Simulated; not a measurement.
# Fe3Si: further runs on the relaxed cell

The task, for Fe3Si: relax it again with other functionals.

Program: an electronic-structure code. Level of theory: DFT PBE, scalar-relativistic, plane waves, PAW. These are calculated values, not measurements.

1 further run of the same task is left out (set aside as unsound or not needed).

## Step 1: The structure to begin with

It takes space group Fm-3m (No. 225, cubic). Conventional cell: a = 5.602 Å, b = 5.602 Å, c = 5.602 Å, α = 90.00°, β = 90.00°, γ = 90.00°. Fe (site symmetry m-3m) is surrounded by 8 Fe at 2.43 Å. Fe (site symmetry -43m) has 4 Fe at 2.43 Å and 4 Si at 2.43 Å as nearest neighbours. Si (site symmetry m-3m) is surrounded by 8 Fe at 2.43 Å.

As a file:

```
Fe Si
1.0
     0.00000    2.80096    2.80096
     2.80096    0.00000    2.80096
     2.80096    2.80096    0.00000
Fe Si
3 1
Direct
  0.50000 0.50000 0.50000
  0.25000 0.25000 0.25000
  0.75000 0.75000 0.75000
  0.00000 0.00000 0.00000
```

This cell was relaxed beforehand with the same method: volume 10.99 Å³/atom, gap on the mesh none (metal), site moments up to 2.5 μB.

## Step 2: Relaxing with PBEsol

Input file input.yaml:

```yaml
crystal:
  lattice:
    - [0.0, 2.8009639724, 2.8009639724]
    - [2.8009639724, 0.0, 2.8009639724]
    - [2.8009639724, 2.8009639724, 0.0]
  atoms:
    - { symbol: Fe, position: [0.5, 0.5, 0.5], spin: 2.78 }
    - { symbol: Fe, position: [0.25, 0.25, 0.25], spin: 1.45 }
    - { symbol: Fe, position: [0.75, 0.75, 0.75], spin: 1.45 }
    - { symbol: Si, position: [0.0, 0.0, 0.0] }
basis:
  ecutwfc: 420
kpoints:
  mp_grid: { grid: [14, 14, 14] }
hamiltonian:
  xc: pbesol
scf:
  occupations: { method: gaussian, width: 0.1 }
output:
  forces: true
  stress: true
  eigenvalues: true
  populations: true
magnetization:
  spin_polarized: true
relax:
  adjacent_minimum: "off"
  f_tol: 0.005
  max_steps: 50
  cell: { stress_tol: 0.05 }
```

The run is started by

```sh
> dft run input.yaml --threads 1 --pin off --max-ram 2560MiB --backend cpu --events-out ev --progress --plain --runs-dir out
```

Output:

```text
Warning: RAYON_NUM_THREADS=1 ignored (pool sized by the plan → 1); use --threads N
Engine: dft, aarch64-unknown-linux-gnu
Pseudopotentials: kind: paw
Pseudopotential: Fe, paw, valence charge 16, recommended cutoff 420 eV (normal), Fe.paw
Pseudopotential: Si, paw, valence charge 4, recommended cutoff 420 eV (normal), Si.paw
Functional definition: PBEsol
  exchange = pbesol_x
  correlation = pbesol_c
Crystal: 4 atoms, lattice volume = 43.949 Å³
Basis set: ecut = 420 eV, 869 PW (Γ), exchange–correlation on 54×54×54 points (8 copies of the dense FFT grid, shifted against one another)
Bands: 35, of which v1, the nominal top of the filled ones, is band 26 counted from 1 (25 counted from 0)
Symmetry: 48 space group operations
Space group: Fm-3m (ITA 225), of the structure as read, at distance tolerance 3.5e-5 Å
Magnetic group: BNS 225.116 (UNI 1618), of the structure as read, at distance tolerance 3.5e-5 Å
k-points: 104 of 2744
Non-local potential: Fe, projectors of the file, l = 0: 3, l = 1: 2, l = 2: 3, l = 3: 1
Non-local potential: Si, projectors of the file, l = 0: 2, l = 1: 2, l = 2: 2
PAW form: soft (Blöchl's): semilocal exchange-correlation on the pseudo side does not see the compensation charge
PAW frozen core: Fe, regenerated for the run's functional, and the local potential with it (the file was generated under x = pbe(κ = 0.804, μ = 0.2195149727645171), c = pbe(β = 0.06672455060314922))
PAW frozen core: Si, regenerated for the run's functional, and the local potential with it (the file was generated under x = pbe(κ = 0.804, μ = 0.2195149727645171), c = pbe(β = 0.06672455060314922))
PAW one-centre angular grid: Fe, 590 points (default); XC on 64 Gauss nodes
PAW one-centre angular grid: Si, 110 points (default); XC on 64 Gauss nodes
Initial density: superposition of atomic densities (chi_scale 0.1, normalization cell)
Starting moments: Σ|m| = 5.68 μB on 3 of 4 sites
Initial wavefunctions: pseudopotential atomic-orbital guess
Functional: x = pbesol(κ = 0.804, μ = 0.12345679012345678), c = pbesol(β = 0.046)
SCF iter   1: F=—  HF=-13968.323114 eV  |F-HF|=—  |Δ(HF+E_count)|=         —  Δρ=7.24e-2 (↑5.58e-2 ↓7.24e-2)  dr2=4.24e0  dr2_m=1.49e-1  M=5.075 μB ∫|m|=5.264 μB  β_m=0.30  ethr=3.10e-3  ⟨swp⟩=5.3  Hψ=25321  notcnv=0
Mixer restart at iter 1: flushing history
preconditioner: auto → Kerker (q_TF=auto, 2.806 Å⁻¹)  [metal: Δε(μ)=0.002 eV  Ē_g=6.997 eV  σ=0.100 eV  W_gap=0.01  n_scr=14 (ndim 8)  ℏωp=29.6 eV  f_vac=0.000  D(μ)=4.00/eV (n_scr^D=58)]
spin=Collinear: Kerker preconditioning applied to the charge; magnetization (m = ρ↑ − ρ↓) channel mixes plain (no charge-response kernel on spin).
SCF iter   2: F=—  HF=-13966.946518 eV  |F-HF|=—  |Δ(HF+E_count)|=    1.38e0  Δρ=3.49e-2 (↑1.22e-2 ↓3.49e-2)  dr2=4.68e-1  dr2_m=1.15e-1  M=5.160 μB ∫|m|=5.395 μB  β_m=0.36  ethr=3.10e-3  ⟨swp⟩=2.3  Hψ=12798  notcnv=0  defer=467
SCF iter   3: F=—  HF=-13968.172554 eV  |F-HF|=—  |Δ(HF+E_count)|=    1.23e0  Δρ=1.64e-2 (↑1.42e-2 ↓1.64e-2)  dr2=2.17e-1  dr2_m=5.08e-2  M=5.147 μB ∫|m|=5.436 μB  β_m=0.67  ethr=8.99e-4  ⟨swp⟩=2.0  Hψ=8766  notcnv=0  defer=467
SCF iter   4: F=—  HF=-13969.415793 eV  |F-HF|=—  |Δ(HF+E_count)|=         —  Δρ=1.47e-2 (↑1.47e-2 ↓9.17e-3)  dr2=2.64e-1  dr2_m=7.15e-3  M=5.082 μB ∫|m|=5.444 μB  β_m=0.67  ethr=4.17e-4  ⟨swp⟩=2.3  Hψ=12337  notcnv=0  defer=478
Mixer restart at iter 4: flushing history
SCF iter   5: F=—  HF=-13969.569154 eV  |F-HF|=—  |Δ(HF+E_count)|=   1.53e-1  Δρ=9.75e-3 (↑9.75e-3 ↓5.90e-3)  dr2=5.71e-2  dr2_m=3.69e-3  M=5.003 μB ∫|m|=5.370 μB  β_m=0.59  ethr=4.17e-4  ⟨swp⟩=2.6  Hψ=14108  notcnv=0  defer=481
SCF iter   6: F=—  HF=-13969.546256 eV  |F-HF|=—  |Δ(HF+E_count)|=   2.29e-2  Δρ=3.45e-3 (↑2.94e-3 ↓3.45e-3)  dr2=2.89e-2  dr2_m=2.73e-4  M=5.015 μB ∫|m|=5.394 μB  β_m=0.73  ethr=1.10e-4  ⟨swp⟩=2.1  Hψ=12933  notcnv=0  defer=494
SCF iter   7: F=—  HF=-13969.543502 eV  |F-HF|=—  |Δ(HF+E_count)|=         —  Δρ=3.16e-3 (↑3.16e-3 ↓2.18e-3)  dr2=1.04e-2  dr2_m=2.47e-4  M=5.011 μB ∫|m|=5.390 μB  β_m=0.73  ethr=5.57e-5  ⟨swp⟩=2.0  Hψ=11478  notcnv=0  defer=494
Mixer restart at iter 7: flushing history
SCF iter   8: F=—  HF=-13969.545454 eV  |F-HF|=—  |Δ(HF+E_count)|=   1.95e-3  Δρ=3.13e-3 (↑3.13e-3 ↓2.34e-3)  dr2=8.96e-3  dr2_m=3.23e-4  M=4.989 μB ∫|m|=5.371 μB  β_m=0.57  ethr=1.99e-5  ⟨swp⟩=2.0  Hψ=13904  notcnv=0  defer=494
SCF iter   9: F=—  HF=-13969.544373 eV  |F-HF|=—  |Δ(HF+E_count)|=   1.08e-3  Δρ=1.23e-3 (↑1.23e-3 ↓1.01e-3)  dr2=1.46e-3  dr2_m=7.98e-5  M=4.992 μB ∫|m|=5.374 μB  β_m=0.78  ethr=1.72e-5  ⟨swp⟩=2.0  Hψ=9373  notcnv=0  defer=494
SCF iter  10: F=—  HF=-13969.544262 eV  |F-HF|=—  |Δ(HF+E_count)|=   1.12e-4  Δρ=5.42e-4 (↑5.42e-4 ↓4.62e-4)  dr2=3.59e-4  dr2_m=2.05e-6  M=4.996 μB ∫|m|=5.378 μB  β_m=0.61  ethr=2.81e-6  ⟨swp⟩=2.5  Hψ=11783  notcnv=0  defer=494
SCF iter  11: F=—  HF=-13969.544185 eV  |F-HF|=—  |Δ(HF+E_count)|=   7.71e-5  Δρ=1.12e-4 (↑1.12e-4 ↓9.47e-5)  dr2=9.01e-6  dr2_m=2.15e-6  M=4.994 μB ∫|m|=5.376 μB  β_m=0.79  ethr=6.91e-7  ⟨swp⟩=2.2  Hψ=10220  notcnv=0  defer=494
SCF iter  12: F=—  HF=-13969.544198 eV  |F-HF|=—  |Δ(HF+E_count)|=   1.31e-5  Δρ=5.04e-5 (↑5.04e-5 ↓3.51e-5)  dr2=3.08e-6  dr2_m=6.06e-8  M=4.994 μB ∫|m|=5.376 μB  β_m=0.89  ethr=1.73e-8  ⟨swp⟩=2.0  Hψ=9975  notcnv=0  defer=494
SCF iter  13: F=—  HF=-13969.544197 eV  |F-HF|=—  |Δ(HF+E_count)|=   1.74e-7  Δρ=2.24e-5 (↑2.24e-5 ↓1.47e-5)  dr2=2.46e-7  dr2_m=4.13e-8  M=4.995 μB ∫|m|=5.376 μB  β_m=0.95  ethr=5.93e-9  ⟨swp⟩=2.0  Hψ=9904  notcnv=0  defer=494
SCF iter  14: F=—  HF=-13969.544197 eV  |F-HF|=—  |Δ(HF+E_count)|=   5.58e-9  Δρ=7.42e-6 (↑2.25e-6 ↓7.42e-6)  dr2=2.93e-8  dr2_m=5.08e-9  M=4.995 μB ∫|m|=5.376 μB  β_m=0.97  ethr=4.73e-10  ⟨swp⟩=2.1  Hψ=9843  notcnv=0  defer=494
SCF iter  15: F=-13969.544197 eV  HF=-13969.544197 eV  |F-HF|=7.63e-8  |Δ(HF+E_count)|=   1.13e-8  Δρ=8.20e-6 (↑5.92e-6 ↓8.20e-6)  dr2=8.16e-8  dr2_m=9.75e-10  M=4.995 μB ∫|m|=5.376 μB  ethr=5.63e-11  ⟨swp⟩=6.5  Hψ=27172  notcnv=0
SCF 1 converged in 15 iterations: F = -13969.544197 eV  dr2 = 8.16e-8
relax step   1: F+E_penalty+E_count = -13969.54419732 eV  Δ(F+E_penalty+E_count) = +0.000e0 eV  max|allowed force component| = 1.619e-17 eV/Å  Δτ_max = 0.0000 Å  P = -8.499 GPa  Ω = 43.949 Å³  (15 SCF iters, dr2 threshold 1.00e-7 eV, accepted)
[... 19 lines left out ...]
relax step   2: F+E_penalty+E_count = -13969.58280457 eV  Δ(F+E_penalty+E_count) = -3.861e-2 eV  max|allowed force component| = 1.804e-16 eV/Å  Δτ_max = 0.0000 Å  P = -3.767 GPa  Ω = 42.961 Å³  energy of the carried Pulay correction = +5.459e-4 eV  (11 SCF iters, dr2 threshold 4.00e-7 eV, accepted)
[... 14 lines left out ...]
relax step   3: F+E_penalty+E_count = -13969.59179516 eV  Δ(F+E_penalty+E_count) = -8.991e-3 eV  max|allowed force component| = 1.503e-16 eV/Å  Δτ_max = 0.0000 Å  P = +0.186 GPa  Ω = 42.206 Å³  energy of the carried Pulay correction = +9.716e-4 eV  (10 SCF iters, dr2 threshold 4.00e-7 eV, accepted)
[... 13 lines left out ...]
relax step   4: F+E_penalty+E_count = -13969.59179557 eV  Δ(F+E_penalty+E_count) = -4.075e-7 eV  max|allowed force component| = 9.946e-17 eV/Å  Δτ_max = 0.0000 Å  P = -0.003 GPa  Ω = 42.241 Å³  energy of the carried Pulay correction = +9.517e-4 eV  (9 SCF iters, dr2 threshold 8.63e-8 eV, accepted)
[... 13 lines left out ...]
relax step   5: F+E_penalty+E_count = -13969.59099337 eV  Δ(F+E_penalty+E_count) = +8.022e-4 eV  max|allowed force component| = 1.272e-16 eV/Å  Δτ_max = 0.0000 Å  P = -0.020 GPa  Ω = 42.241 Å³  stress off target by 2.04e-2 GPa  SCF on the basis re-selected at this cell (its energy is not comparable with the rows above)  (10 SCF iters)
basis re-selected at this cell: Δ(F+E_penalty+E_count) = +8.022e-4 eV, ΔP = -0.017 GPa vs the last step (what re-selecting the basis moved, of the pressure what is left beyond the Pulay correction that the steps carried, after the strain that the cell walked since its last selection, with what the two solves' SCF thresholds leave and, on support functions, any second-order correction that the steps lacked; it is no measure of the basis error at this ecutwfc). This SCF's stress stands 2.04e-2 GPa from its target on what of the cell is left free (relax.cell.stress_tol is 5.00e-2 GPa) and its largest allowed force component is 1.27e-16 eV/Å (relax.f_tol is 5.00e-3 eV/Å): within both
SCF converged after 10 iterations
Magnetization: 4.7110 μB (28.3555 up, 23.6445 down)
Absolute magnetization: 5.0432 μB (∫|ρ↑−ρ↓|, with the PAW one-centre terms)
Spin contamination: 0.0701 ħ² per cell (⟨S²⟩ above its minimum at these occupations)
Per-site moments (μB) at R_I (Å): [(2.4539436103043815, 0.9874662170685861), (1.1804098592329448, 0.9874662170685861), (1.1804098592329433, 0.987466217068586), (-0.04606134454104331, 0.987466217068586)]
Free energy (F): -13969.590993 eV
Harris-Foulkes:  -13969.590993 eV  (|F-HF|=1.46e-11)
Internal energy: -13969.573837 eV  (E = F + TS)
E sigma→0 (E₀):  -13969.582415 eV
Entropy (-TS):   -0.017157 eV (-4.289 meV/atom)
Fermi energy:    18.927926 eV
--- Per-component energies (eV) ---
  E_band       = -572.998651
  E_kinetic    = 1111.372499
  E_local      = -6877.721975  (includes V_loc(G=0)·N_el)
  E_nonlocal   = 679.158472
  E_hartree    = 2958.356769
  E_xc         = -412.563758
  E_vxc        = -509.826526  (∫ρ·V_xc dr)
  E_paw        = -4502.335732  (= ΣΔE_a)
  E_vpaw       = -892.697517  (= ΣTr[D̂ρ^β])
  E_aug_tail   = 0.002791  (compensation charges beyond the density's cutoff)
  E_ewald      = -6926.412069
  E_core_change = 0.569166  (= ΣΔE_core)
  E_smearing   = -0.017157  (= −TS)
  E_closure    = -0.000000  (closes the sum)
  Σ components = -13969.590993   (vs F -13969.590993, Δ=0.00e0)
--- Forces (eV/Å), atoms counted from 1 ---
  atom   1  Fe     0.00000000    -0.00000000     0.00000000
  atom   2  Fe     0.00000000     0.00000000     0.00000000
  atom   3  Fe    -0.00000000    -0.00000000    -0.00000000
  atom   4  Si    -0.00000000    -0.00000000     0.00000000
  max |Σ_I F_I| component: 2.78e-17 eV/Å
--- Stress (GPa, compression-positive) ---
       -0.020380       0.000000      -0.000000
        0.000000      -0.020380       0.000000
        0.000000       0.000000      -0.020380
  P = ⅓ Tr σ = -0.0204 GPa (-0.204 kbar)
--- Band table (eV; the first three rows and the last of 208) ---
  k-point 0 ↑: bands = ["-69.4463", "-68.1266", "-68.1058", "-35.6453", "-35.6453", "-35.6453", "-34.3784", "-34.3784", "-34.3784", "-34.2887", "-34.2887", "-34.2887", "7.0405", "14.1153", "14.1153", "14.4162", "14.4162", "14.4162", "15.5403", "15.5403", "15.5403", "17.7624", "17.7624", "18.3349", "18.3349", "18.3349", "18.7893", "18.7893", "23.0156", "23.4217", "23.4217", "23.4217", "24.5482", "24.5482", "24.5482"]
[... 3 lines left out ...]
--- Relaxed structure (4 steps of the walk, 4 accepted, 1 SCFs on fresh bases) ---
  F+E_penalty+E_count = -13969.59099337 eV   max|allowed force component| = 1.272e-16 eV/Å   (the final SCF, on the basis selected at the relaxed cell)
  cell:  # Å, volume = 42.2409 Å³
    - [-1.886879955931648e-34, 2.7641885393464714, 2.7641885393464714]
    - [2.7641885393464714, -8.916901057567283e-35, 2.7641885393464714]
    - [2.7641885393464714, 2.7641885393464714, -1.504727053464479e-34]
  atoms:
    - { symbol: Fe, position: [0.5, 0.5, 0.5] }
    - { symbol: Fe, position: [0.25, 0.25, 0.25] }
    - { symbol: Fe, position: [0.75, 0.75, 0.75] }
    - { symbol: Si, position: [6.220981335493112e-35, -5.777804612514875e-35, -3.4796647119193986e-35] }
--- Löwdin populations: 4 sites ---
  site symbol       q [e]    m [muB]
     0     Fe     15.5156     2.5139
     1     Fe     15.7608     1.2117
     2     Fe     15.7608     1.2117
     3     Si      4.3437    -0.1282
  spilling = 0.011906 (of n_electrons = 52.000000)
```

Run time: 2.3 min. Hardware: 1 thread of Arm Neoverse V2, shared host; peak memory 0.54 GiB.

The steps of the relaxation:

```csv
step,E - E(step 1) (eV/cell),largest force component (eV/Å),pressure (GPa),volume (Å³)
1,0.0000,0.0000,-8.50,43.95
2,-0.0386,0.0000,-3.77,42.96
3,-0.0476,0.0000,0.19,42.21
4,-0.0476,0.0000,0.00,42.24
5,-0.0468,0.0000,-0.02,42.24
```

Step 1 is the start. Step 5 repeats the geometry before it on a plane-wave basis chosen anew for that cell, so its energy need not be comparable with the rows above.

Lengths and angles in the start's conventional setting:

|  | before | after | change |
| --- | --- | --- | --- |
| a (Å) | 5.602 | 5.528 | -1.3 % |
| b (Å) | 5.602 | 5.528 | -1.3 % |
| c (Å) | 5.602 | 5.528 | -1.3 % |
| volume (Å³/atom) | 10.99 | 10.56 | -3.9 % |
| shortest distance (Å) | 2.426 | 2.394 | -1.3 % |
| space group (0.01 Å) | Fm-3m | Fm-3m | same |

Forces and stress were held to the start's 48 operations: a distortion of lower symmetry was not tested.

Per atom:

```
atom  moment in the atom's sphere (μB)  Löwdin electrons
 Fe1                              2.45             15.52
 Fe2                              1.18             15.76
 Fe3                              1.18             15.76
 Si4                             -0.05              4.34
```

The Löwdin counts miss 0.62 of the 52 electrons, which the atomic orbitals do not span, so they are no charges.

(Continued in part 2 of 3.)
